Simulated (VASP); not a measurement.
Write the native input for VASP 6.6.1 that does the following.

```
Task                   : relaxation of cell and atoms
Functional             : PBE
Potentials or basis    : VASP PAW PBE potentials, release 64 (Sn_d, Pd)
Cutoff                 : 600 eV
k mesh                 : 10 × 10 × 10
Occupations            : gaussian, width 0.1 eV
Spin                   : no spin polarisation
Dipole correction      : no
Further INCAR settings : ALGO = Fast; EDIFF = 1e-06; IBRION = 2; EDIFFG = -0.005; NSW = 100; ISIF = 3
```

The structure of SnPd3 lies in POSCAR:

```
SnPd3
1.0
    4.0434338493      0.0000000000      0.0000000000
    0.0000000000      4.0434338493      0.0000000000
    0.0000000000      0.0000000000      4.0434338493
Sn Pd
1 3
Direct
    0.0000000000      0.0000000000      0.0000000000
    0.5000000000      0.5000000000      0.0000000000
    0.0000000000      0.5000000000      0.5000000000
    0.5000000000      0.0000000000      0.5000000000
```

The input as run:

INCAR

```
PREC = Accurate
ENCUT = 600
EDIFF = 1E-6
ISMEAR = 0
SIGMA = 0.1
LREAL = F
LASPH = T
NELM = 100
ALGO = Fast
ISIF = 3
LWAVE = F
LCHARG = F
GGA = PE
IBRION = 2
NSW = 100
EDIFFG = -0.005
```

KPOINTS

```
Automatic mesh
0
Gamma
  10 10 10
```

Potentials or basis: VASP PAW PBE potentials, release 64 (Sn_d, Pd).

Run with:

```console
$ cat potpaw_PBE.64/Sn_d/POTCAR potpaw_PBE.64/Pd/POTCAR > POTCAR
$ mpirun -np 1 vasp_std > vasp.out
```

It gave:

* Relaxed volume: 16.47 Å³/atom
* Relaxed cell: a = 4.039 Å, b = 4.039 Å, c = 4.039 Å, α = 90.00°, β = 90.00°, γ = 90.00°
* Space group after relaxing (to 0.05 Å): Pm-3m (No. 221)
* Energy gained by relaxing: 0.1 meV/atom
* Ionic steps: 3
* Pressure after relaxing: 0.0 GPa
* Band gap on the k mesh: none (metal or under the smearing width)

Run time: 2.2 min on 1 thread of AMD EPYC 9R14 (Zen 4) (shared host), peak memory 0.23 GiB.
